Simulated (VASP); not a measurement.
# K (P-1) in VASP: hyperfine couplings with RPBE+D3

Aim: the hyperfine couplings of K with RPBE+D3.

Program: VASP 6.6.1. These are calculated values, not measurements. Logs are shortened: lines on timing, memory, paths and dates and some standing lists are left out, and cuts for length are marked.

## (1) The cell of the first run

The typed cell holds 2 atoms: a = 4.797 Å, b = 4.797 Å, c = 8.308 Å, α = 73.22°, β = 73.22°, γ = 60.00°.

This isn't the form of K at room conditions, which is bcc.

## (2) Hyperfine couplings, RPBE+D3, collinear spin, ferrimagnetic start (a zone-boundary wave of random shape, sigma 0.15 Å)

Input file INCAR:

```
SYSTEM = K
PREC     = Accurate       ! precision mode
ENCUT    = 520            ! plane-wave cutoff, eV
EDIFF    = 1E-7           ! SCF threshold, eV
ISMEAR   = 1              ! smearing method
SIGMA    = 0.2            ! smearing width, eV
LREAL    = .False.        ! projectors in reciprocal space
LASPH    = .True.         ! aspherical terms in the spheres
NELM     = 80             ! most SCF steps
ALGO     = Normal         ! electronic algorithm
ISIF     = 2              ! what is computed and relaxed
LWAVE    = .False.        ! write WAVECAR
LCHARG   = .False.        ! write CHGCAR
ISPIN    = 2              ! spin polarisation
MAGMOM   = 0.5 -0.25      ! initial moments
LORBIT   = 11             ! projections on sites
GGA      = RP             ! functional
IVDW     = 11             ! dispersion correction
LHYPERFINE= .True.
```

Input file KPOINTS:

```
regular mesh
0
Gamma
  7 7 4
  0 0 0
```

Input file POSCAR:

```
K
1.0
    0.0000000000     -3.3918728200     -3.3918728200
   -3.3918728200      0.0000000000     -3.3918728200
    3.3918728200      3.3918728200     -6.7837456400
K
2
Cartesian
    0.0534345808     -0.0979593222     -6.6312742069
   -0.0534345808     -3.2939134978     -3.5443442531
```

Potentials or basis: VASP PAW PBE potentials, release 64 (K_sv).

Launch:

```sh
$ cat potpaw_PBE.64/K_sv/POTCAR > POTCAR
$ mpirun -np 1 vasp_std > vasp.out
```

OUTCAR:

```text
SYSTEM = K
   PREC = Accurate
   ENCUT = 520
   EDIFF = 1E-7
   ISMEAR = 1
   LREAL = .False.
   LASPH = .True.
   NELM = 80
   ISIF = 2
   ISPIN = 2
   LORBIT = 11
   GGA = RP
   IVDW = 11
 IVDW          = 11

 ion  position               nearest neighbor table
   1  0.514  0.470  0.485-
   2  0.986  0.030  0.015-

  LATTYP: Found a trigonal (rhomboedric) cell.
 ALAT       =     8.3083576814
 COS(alpha) =     0.8333333333

  Lattice vectors:

 A1 = (   3.3918728200,   6.7837456400,  -3.3918728200)
 A2 = (   6.7837456400,   3.3918728200,  -3.3918728200)
 A3 = (   3.3918728200,   3.3918728200,  -6.7837456400)

Analysis of symmetry for initial positions (statically):
=====================================================================
 Subroutine PRICEL returns:
 Original cell was already a primitive cell.

 Routine SETGRP: Setting up the symmetry group for a
 trigonal (rhombohedral) supercell.

 Subroutine GETGRP returns: Found  2 space group operations
 (whereof  1 operations were pure point group operations)
 out of a pool of 12 trial point group operations.

The static configuration has the point symmetry C_1 .
 The point group associated with its full space group is S_2 .

Analysis of symmetry for dynamics (positions and initial velocities):
=====================================================================
 Subroutine PRICEL returns:
 Original cell was already a primitive cell.

 Routine SETGRP: Setting up the symmetry group for a
 trigonal (rhombohedral) supercell.

 Subroutine GETGRP returns: Found  2 space group operations
 (whereof  1 operations were pure point group operations)
 out of a pool of 12 trial point group operations.

The dynamic configuration has the point symmetry C_1 .
 The point group associated with its full space group is S_2 .

Analysis of structural, dynamic, and magnetic symmetry:
=====================================================================
 Subroutine PRICEL returns:
 Original cell was already a primitive cell.

 Routine SETGRP: Setting up the symmetry group for a
 trigonal (rhombohedral) supercell.

 Subroutine GETGRP returns: Found  1 space group operations
 (whereof  1 operations were pure point group operations)
 out of a pool of 12 trial point group operations.

The overall configuration has the point symmetry C_1 .

 Subroutine INISYM returns: Found  1 space group operations
 (whereof  1 operations are pure point group operations),
 and found     1 'primitive' translations

----------------------------------------------------------------------------------------

                                     Primitive cell

  volume of cell :     156.0913

  direct lattice vectors                    reciprocal lattice vectors
     0.000000000 -3.391872820 -3.391872820     0.073705594 -0.221116781 -0.073705594
    -3.391872820  0.000000000 -3.391872820    -0.221116781  0.073705594 -0.073705594
     3.391872820  3.391872820 -6.783745640     0.073705594  0.073705594 -0.073705594

  length of vectors
     4.796832544  4.796832544  8.308357681     0.244453799  0.244453799  0.127661833

  position of ions in fractional coordinates (direct lattice)
     0.514360880  0.469726570  0.485480280
     0.985639120  0.030273430  0.014519720

  ion indices of the primitive-cell ions
   primitive index   ion index
                 1           1
                 2           2

----------------------------------------------------------------------------------------

 KPOINTS: regular mesh

Automatic generation of k-mesh.
 Grid dimensions read from file:
 generate k-points for:    7    7    4

 Generating k-lattice:

  Cartesian coordinates                     Fractional coordinates (reciprocal lattice)
     0.010529371 -0.031588112 -0.010529371     0.142857143  0.000000000  0.000000000
    -0.031588112  0.010529371 -0.010529371     0.000000000  0.142857143  0.000000000
     0.018426398  0.018426398 -0.018426398     0.000000000  0.000000000  0.250000000

  Length of vectors
     0.034921971  0.034921971  0.031915458

  Shift w.r.t. Gamma in fractional coordinates (k-lattice)
     0.000000000  0.000000000  0.000000000
[... 100 lines left out ...]
   AEXX    =    0.0000 exact exchange contribution
   IVDW    =    11    specifies the selected vdW correction
   LEPSILON=     F    determine dielectric tensor
   LRPA    =     F    only Hartree local field effects (RPA)
 spin polarized calculation
 Methfessel and Paxton  Order N= 1 SIGMA  =   0.20
  energy-cutoff  :      520.00
  volume of cell :      156.09
 maximum number of plane-waves:      4241
   NGX = 17   NGY = 17   NGZ = 31

 number of electron      18.0000002 magnetization       0.0000357

 Free energy of the ion-electron system (eV)
  ---------------------------------------------------
  ext. energy  EPLUGINS =         0.00000000
  ---------------------------------------------------
  free energy    TOTEN  =        -1.87366511 eV

  energy without entropy =       -1.87627671  energy(sigma->0) =       -1.87453564

 E-fermi :  -0.1116     XC(G=0):  -5.3766

 val. band max:       -0.1403207842   @ k =   0.0000  -0.4286   0.2500
 cond. band min:      -0.1110372996   @ k =  -0.1429   0.2857   0.5000
 fundamental gap:      0.0292834846
 Fermi energy:        -0.1115707776

 spin component 1

 k-point     1 :       0.0000    0.0000    0.0000
  band No.  band energies     occupation
      1     -32.4039      1.00000
      2     -32.4006      1.00000
      3     -15.8719      1.00000
      4     -15.8246      1.00000
      5     -15.8215      1.00000
      6     -15.8152      1.00000
      7     -15.8151      1.00000
      8     -15.8144      1.00000
      9      -2.1908      1.00000
     10       0.2280     -0.01864
     11       0.3814     -0.00135
     12       3.8493     -0.00000
     13       3.8602     -0.00000
[... 356 lines left out ...]
      2     -32.3999      1.00000
      3     -15.8611      1.00000
      4     -15.8571      1.00000
      5     -15.8466      1.00000
      6     -15.8378      1.00000
      7     -15.8304      1.00000
      8     -15.8248      1.00000
      9       0.1972     -0.02566
     10       0.9478     -0.00000
     11       1.2119     -0.00000
     12       1.3551     -0.00000
     13       1.8534     -0.00000

 [... further k-points ...]

 spin component 2

 k-point     1 :       0.0000    0.0000    0.0000
  band No.  band energies     occupation
      1     -32.4039      1.00000
      2     -32.4006      1.00000
      3     -15.8719      1.00000
      4     -15.8246      1.00000
      5     -15.8215      1.00000
      6     -15.8152      1.00000
      7     -15.8151      1.00000
      8     -15.8144      1.00000
      9      -2.1907      1.00000
     10       0.2280     -0.01864
     11       0.3814     -0.00135
     12       3.8489     -0.00000
     13       3.8602     -0.00000
[... 356 lines left out ...]
      2     -32.3999      1.00000
      3     -15.8611      1.00000
      4     -15.8571      1.00000
      5     -15.8466      1.00000
      6     -15.8378      1.00000
      7     -15.8304      1.00000
      8     -15.8248      1.00000
      9       0.1972     -0.02566
     10       0.9478     -0.00000
     11       1.2119     -0.00000
     12       1.3550     -0.00000
     13       1.8535     -0.00000

 [... further k-points ...]

------------------------ aborting loop because EDIFF is reached ----------------------------------------

 Edisp (eV)   -0.35314

 E8    (eV) :    -0.1415

  FORCE on cell =-STRESS in cart. coord.  units (eV):
  Direction    XX          YY          ZZ          XY          YZ          ZX
  --------------------------------------------------------------------------------------
  -------------------------------------------------------------------------------------
  Total      -0.26836    -0.21221    -0.30007     0.04749    -0.09816    -0.03957
  in kB      -2.75459    -2.17818    -3.08002     0.48744    -1.00754    -0.40621
  external pressure =       -2.67 kB  Pullay stress =        0.00 kB

 VOLUME and BASIS-vectors are now :
 -----------------------------------------------------------------------------
  energy-cutoff  :      520.00
  volume of cell :      156.09
      direct lattice vectors                 reciprocal lattice vectors
     0.000000000 -3.391872820 -3.391872820     0.073705594 -0.221116781 -0.073705594
    -3.391872820  0.000000000 -3.391872820    -0.221116781  0.073705594 -0.073705594
     3.391872820  3.391872820 -6.783745640     0.073705594  0.073705594 -0.073705594

 POSITION                                       TOTAL-FORCE (eV/Angst)
 -----------------------------------------------------------------------------------
      0.05343     -0.09796     -6.63127         0.045040      0.078293     -0.088480
     -0.05343     -3.29391     -3.54434        -0.045040     -0.078293      0.088480
 -----------------------------------------------------------------------------------
    total drift:                                0.000007      0.000009     -0.000011

  FREE ENERGIE OF THE ION-ELECTRON SYSTEM (eV)
  ---------------------------------------------------
  free  energy   TOTEN  =        -2.2268022068 eV

  energy  without entropy=       -2.2294138035  energy(sigma->0) =       -2.22767274

 Fermi contact (isotropic) hyperfine coupling parameter (MHz)
 -------------------------------------------------------------
  ion      A_pw      A_1PS     A_1AE     A_1c      A_tot
 -------------------------------------------------------------
   1       0.001     0.001     0.024     0.000     0.024
   2      -0.001    -0.001    -0.016    -0.000    -0.016
 -------------------------------------------------------------

 Dipolar hyperfine coupling parameters (MHz)
 ---------------------------------------------------------------------
  ion      A_xx      A_yy      A_zz      A_xy      A_xz      A_yz
 ---------------------------------------------------------------------
   1      -0.000    -0.000     0.000     0.000     0.000     0.000
   2       0.000    -0.000    -0.000    -0.000     0.000     0.000
 ---------------------------------------------------------------------

 Total hyperfine coupling parameters after diagonalization (MHz)
 (convention: |A_zz| > |A_xx| > |A_yy|)
 ----------------------------------------------------------------------
  ion      A_xx      A_yy      A_zz     asymmetry (A_yy - A_xx)/ A_zz
 ----------------------------------------------------------------------
   1       0.024     0.024     0.024      -0.001
   2      -0.016    -0.016    -0.016      -0.002
 ---------------------------------------------------------------------

 total charge

# of ion       s       p       d       tot
------------------------------------------
    1        1.980   5.589   0.004   7.573
    2        1.980   5.589   0.004   7.573
--------------------------------------------------
tot          3.961  11.177   0.008  15.146

 magnetization (x)

# of ion       s       p       d       tot
------------------------------------------
    1        0.000   0.000   0.000   0.000
    2       -0.000  -0.000  -0.000  -0.000
--------------------------------------------------
tot         -0.000  -0.000   0.000  -0.000
```

Run time: 3.2 min. Hardware: 1 thread of Intel Xeon 6975P-C (Granite Rapids), shared host; peak memory 0.52 GiB.

What came out:

- Free energy: -2.2268 eV
- Pressure: -0.3 GPa
- Largest force: 0.126 eV/Å
- Band gap on the k mesh: none (metal or under the smearing width)
- Net moment: 0.00 μB per cell
- Valence electrons inside the program's atomic spheres: K 7.57
- Dispersion energy per atom: -0.177 eV

Forces on the atoms (eV/Å):
```
K    0.045  0.078 -0.088
K   -0.045 -0.078  0.088
```

Levels at points of the mesh, in eV from the Fermi level:
Spin up:
| k point | band 6 | band 7 | band 8 | band 9 | band 10 | band 11 | band 12 | band 13 |
| --- | --- | --- | --- | --- | --- | --- | --- | --- |
| (0.00, 0.00, 0.00) | -15.70 | -15.70 | -15.70 | -2.08 | 0.34 | 0.49 | 3.96 | 3.97 |
| (0.00, 0.00, 0.50) | -15.71 | -15.71 | -15.70 | -1.47 | -1.32 | 2.55 | 2.85 | 4.12 |
Spin down:
| k point | band 5 | band 6 | band 7 | band 8 | band 9 | band 10 | band 11 | band 12 | band 13 |
| --- | --- | --- | --- | --- | --- | --- | --- | --- | --- |
| (0.00, 0.00, 0.00) | -15.71 | -15.70 | -15.70 | -15.70 | -2.08 | 0.34 | 0.49 | 3.96 | 3.97 |
| (0.00, 0.00, 0.50) | -15.71 | -15.71 | -15.71 | -15.70 | -1.47 | -1.32 | 2.55 | 2.85 | 4.15 |

Hyperfine coupling, principal values (MHz):
```csv
atom,values
1 K,"0.0, 0.0, 0.0"
2 K,"0.0, 0.0, 0.0"
```

Caveat: the PAW data sets were made with another functional, which shifts forces and pressure a little; pairwise dispersion overbinds metals, which lowers pressure and volume.
